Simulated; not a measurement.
**Solid P2I4: from lattice energy to sublimation**

Level of theory: DFT PBE+D3(BJ), scalar-relativistic, plane waves, PAW.

Plane waves to 420 eV, a k mesh through Γ of 6×4×4 on the computed 6-atom cell and Gaussian smearing (0.02 eV); no spin polarisation.

```yaml
crystal:
  lattice:
    - [4.35939, -0.01658, -0.01728]
    - [0.95827, 6.90795, 0.00498]
    - [1.96632, 0.89150, 6.96505]
  atoms:
    - { symbol: P, position: [0.60836, 0.14258, 0.96184] }
    - { symbol: P, position: [0.39164, 0.85742, 0.03816] }
    - { symbol: I, position: [0.42931, 0.22724, 0.65802] }
    - { symbol: I, position: [0.57069, 0.77276, 0.34198] }
    - { symbol: I, position: [0.17378, 0.30952, 0.19834] }
    - { symbol: I, position: [0.82622, 0.69048, 0.80166] }
```

The relaxed cell holds 1 P2I4 at 210.1 Å³ each. Per molecule the crystal lies 1.2865 eV below the molecule frozen in its crystal shape, and that shape lies 0.0105 eV above the relaxed free molecule.

**Question.** Put the lattice energy together, estimate the enthalpy of sublimation and the cohesive energy density, and say what binds the crystal.

**Answer.** E_latt = −1.2865 + 0.0105 = -1.2760 eV = -123.1 kJ/mol: the molecule pays 0.8 % of its binding as strain. For rigid molecules with classical lattice modes the gas has 3 RT of translation and rotation plus RT of pV, the crystal 6 RT in its lattice modes, so ΔH_sub ≈ −E_latt − 2RT = 123.1 − 5.0 = 118.1 kJ/mol at 298 K (a solid that melts lower is measured colder, with a smaller RT term). The cohesive energy density is −E_latt per molar volume, 123.1 kJ/mol / 126.5 cm³/mol = 973 MPa, and its root, 31 MPa^½, is the solid's counterpart of a solubility parameter (the liquid's is smaller). The D3 term adds -1.340 eV between molecules, 104 % of the binding at this geometry: the functional alone binds little or not at all here. The share depends on the functional that the correction is paired with. The Kohn–Sham gap is 2.70 eV in the free molecule, 2.66 eV in the molecule frozen in its crystal shape and 1.51 eV on the crystal's mesh. From the frozen molecule to the crystal it shows a narrowing, by band width and the neighbours' field; the polarisation that lowers true ionisation gaps in solids isn't in these levels.

Quantum lattice modes, thermal expansion and changes of the internal vibrations are left out, each worth up to a few kJ/mol.

Spin-orbit coupling is left out.

Cost: 3 runs of about 7.1 core-minutes in all, on Arm Neoverse V1 (shared hosts).